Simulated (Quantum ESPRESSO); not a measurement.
A calculation with Quantum ESPRESSO 7.5 of CuPd (ASE script, Cartesian positions):

File run.py:

```python
import numpy as np
from ase.calculators.espresso import Espresso, EspressoProfile
from ase.io import read

atoms = read('CuPd.xyz')

input_data = {
    'control': {'calculation': 'scf', 'prefix': 'pwscf', 'outdir': './tmp', 'tprnfor': True, 'tstress': True, 'disk_io': 'nowf'},
    'system': {'ecutwfc': 60.0, 'ecutrho': 440.0, 'nbnd': 22, 'occupations': 'smearing', 'smearing': 'fd', 'degauss': 0.00367493},
    'electrons': {'conv_thr': 4e-10, 'electron_maxstep': 120, 'mixing_beta': 0.5},
}
pseudopotentials = {'Cu': 'Cu.paw.z_11.ld1.psl.v1.0.0-low.upf', 'Pd': 'Pd_ONCV_PBE-1.0.oncvpsp.upf'}
profile = EspressoProfile(command='pw.x', pseudo_dir='pseudo')
dft = Espresso(profile=profile, input_data=input_data, pseudopotentials=pseudopotentials, kpts=(10, 9, 8), koffset=(0, 0, 0))
atoms.calc = dft

print(f'energy {atoms.get_potential_energy():.8f} eV')
print('forces (eV/A)')
print(np.round(atoms.get_forces(), 6))
print('stress (eV/A^3, Voigt)')
print(np.round(atoms.get_stress(), 8))
print(f'Fermi level {dft.get_fermi_level():.4f} eV')
```

File CuPd.xyz:

```xyz
2
Lattice="2.6696380400 0.1145487000 0.1709563600 0.1145487000 2.8200721900 -0.0867591400 0.1709563600 -0.0867591400 3.4742897700" Properties=species:S:1:pos:R:3 pbc="T T T"
Cu     2.6641141702      0.1176738661      0.1755696443
Pd     1.4830954198      1.4208057089      1.7746302107
```

Potentials or basis: SSSP 1.3 efficiency PBE.

The run is started by

```bash
$ OMP_NUM_THREADS=1 python run.py
```

Q: Write the same calculation in another form: native input, structure typed inline.

A: As run:

pw.in

```
&CONTROL
  calculation = 'scf'
  prefix = 'pwscf'
  outdir = './tmp'
  pseudo_dir = './pseudo'
  tprnfor = .true.
  tstress = .true.
  disk_io = 'low'
/
&SYSTEM
  ibrav = 0
  nat = 2
  ntyp = 2
  ecutwfc = 60
  ecutrho = 440
  nbnd = 22
  occupations = 'smearing'
  smearing = 'fd'
  degauss = 0.00367493
/
&ELECTRONS
  conv_thr = 4d-10
  electron_maxstep = 120
  mixing_beta = 0.5
/
ATOMIC_SPECIES
Cu    63.5460 Cu.paw.z_11.ld1.psl.v1.0.0-low.upf
Pd   106.4200 Pd_ONCV_PBE-1.0.oncvpsp.upf
CELL_PARAMETERS angstrom
   2.6696380400    0.1145487000    0.1709563600
   0.1145487000    2.8200721900   -0.0867591400
   0.1709563600   -0.0867591400    3.4742897700
ATOMIC_POSITIONS crystal
Cu     0.9977835000    0.0012433800    0.0014679500
Pd     0.5022165000    0.4987566200    0.4985320500
K_POINTS automatic
10 9 8 0 0 0
```

File pp_density.in:

```
&INPUTPP
  prefix = 'pwscf'
  outdir = './tmp'
  filplot = 'density.dat'
  plot_num = 0
/
&PLOT
  nfile = 1
  filepp(1) = 'density.dat'
  iflag = 3
  output_format = 6
  fileout = 'density.cube'
/
```

File pp_potential.in:

```
&INPUTPP
  prefix = 'pwscf'
  outdir = './tmp'
  filplot = 'potential.dat'
  plot_num = 11
/
&PLOT
  nfile = 1
  filepp(1) = 'potential.dat'
  iflag = 3
  output_format = 6
  fileout = 'potential.cube'
/
```

Potentials or basis: SSSP 1.3 efficiency PBE.

The run is started by

```sh
$ OMP_NUM_THREADS=1 pw.x -in pw.in > pw.out
$ OMP_NUM_THREADS=1 pp.x -in pp_density.in > pp_density.out
$ OMP_NUM_THREADS=1 pp.x -in pp_potential.in > pp_potential.out
```

Both were run:

|  | ASE script, Cartesian positions | native input, structure typed inline |
| --- | --- | --- |
| Pressure | 13.8 GPa | 13.8 GPa |
| Largest force | 0.234 eV/Å | 0.234 eV/Å |
| Band gap on the k mesh | none (metal or under the smearing width) | none (metal or under the smearing width) |

Keys that steer only the numerical path or the files written may differ.

Two timed runs behind this (PBE single point; inputs of 2 atoms) needed 1.8 min of wall time each, on one thread of Intel Xeon Platinum 8488C (Sapphire Rapids). The hosts were shared with other jobs, which can slow a run.
